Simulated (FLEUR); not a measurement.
**CeO2: equation of state with PW91**

**The experiment to reproduce.**

“Atomistic and experimental study on thermal conductivity of bulk and porous cerium dioxide”, 2019, pmc:6474893 quotes, for a bulk crystal of CeO2 at 300 K: bulk modulus 204 GPa.

The system is CeO2.

```xyz
3
Lattice="0.0000 2.7037 2.7037 2.7037 0.0000 2.7037 2.7037 2.7037 0.0000" Properties=species:S:1:pos:R:3 pbc="T T T"
Ce    0.0000    0.0000    0.0000
O     4.0555    4.0555    4.0555
O     1.3518    1.3518    1.3518
```

```json
{"Program": "FLEUR MaX-R8.1 (patched build s14)", "Task": "equation of state", "Functional": "PW91", "Potentials or basis": "all-electron", "Basis": "FLAPW", "Kmax": "4.33 1/bohr", "k mesh": "9 × 9 × 9", "Occupations": "fermi-dirac, width 0.05 eV", "Spin": "collinear spin, program default start"}
```

```json
{
 "Equilibrium volume": "13.54 Å³/atom",
 "Bulk modulus": "184 GPa",
 "Pressure derivative of the bulk modulus": "6.2 (rough: it moves with the points fitted)"
}
```

Energy against volume, from the lowest point:
```csv
volume (Å³/atom),energy (meV/atom)
12.385,69.10
12.648,38.94
13.175,4.59
13.702,0.00
13.966,5.60
```

A measured bulk modulus of CeO2 is 204 GPa (300 K; quoted in “Atomistic and experimental study on thermal conductivity of bulk and porous cerium dioxide”, 2019, pmc:6474893); the calculated 184 GPa misses it by -9.8 %. The fit is for a static lattice scaled at fixed shape and fixed fractional positions. The cell as given is a measured one (13.18 Å³/atom); PW91 puts the equilibrium volume +2.8 % from it, thermal expansion not counted.

Caveat: small basis for a fit; the magnetic or orbital state may not be the lowest; without U or exact exchange the f levels are misplaced, which can shift volumes. The state reached can hang on the start; a lower one may exist.
